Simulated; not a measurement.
Below is a relaxed structure of GaP. It was relaxed at this level from a Materials Project cell.

The calculation used DFT PBE, scalar-relativistic, plane waves, PAW. Cutoff 420 eV, Γ-centred mesh, Gaussian smearing, no spin polarisation.

```
CELL_PARAMETERS angstrom
3.88110 0.00000 0.00000
-1.94055 3.36113 0.00000
0.00000 0.00000 6.39383
ATOMIC_POSITIONS crystal
Ga 0.66667 0.33333 0.49995
Ga 0.33333 0.66667 0.99995
P 0.66667 0.33333 0.87405
P 0.33333 0.66667 0.37405
```

The zero of energy is the elements' standard structures at the same level; no fitted shifts are applied. The references include black phosphorus.

(1) What space group does it have?

(2) How far does it lie from the elements in energy?

(3) Is it a metal?

Answers

(1) P6_3mc (No. 186), the wurtzite type. Conventional cell: a = 3.881 Å, c = 6.394 Å. Ga has 4 P at 2.38–2.39 Å; P is surrounded by 4 Ga at 2.38–2.39 Å.

(2) −0.424 eV/atom. A negative formation energy is needed for stability but isn't enough: competing phases decide.

(3) No, the gap on the 12×12×4 mesh is 1.29 eV.

The last run used a 12×12×4 mesh (in the run's order of axes) for its 4-atom cell and Gaussian smearing of 0.02 eV. Kohn–Sham gaps at this level usually fall short of measured ones. The reference form of P is held partly by dispersion forces, which this level lacks. A later test with randomly moved atoms came back to the same energy, though modes that don't fit the test's cell weren't probed.

Wall time of the runs with 4 atoms in the input, where recorded: PBE single point, 8.1 s; PBE cell relaxation, 99 s. They ran on one thread of AMD EPYC (Zen 3). Launch command: `dft run input.yaml --threads 1 --pin off --max-ram 2560MiB --backend cpu --events-out ev --progress --plain --runs-dir out`. The times give a sense of scale, and aren't a controlled comparison. The hosts were shared, and the program was a development build.
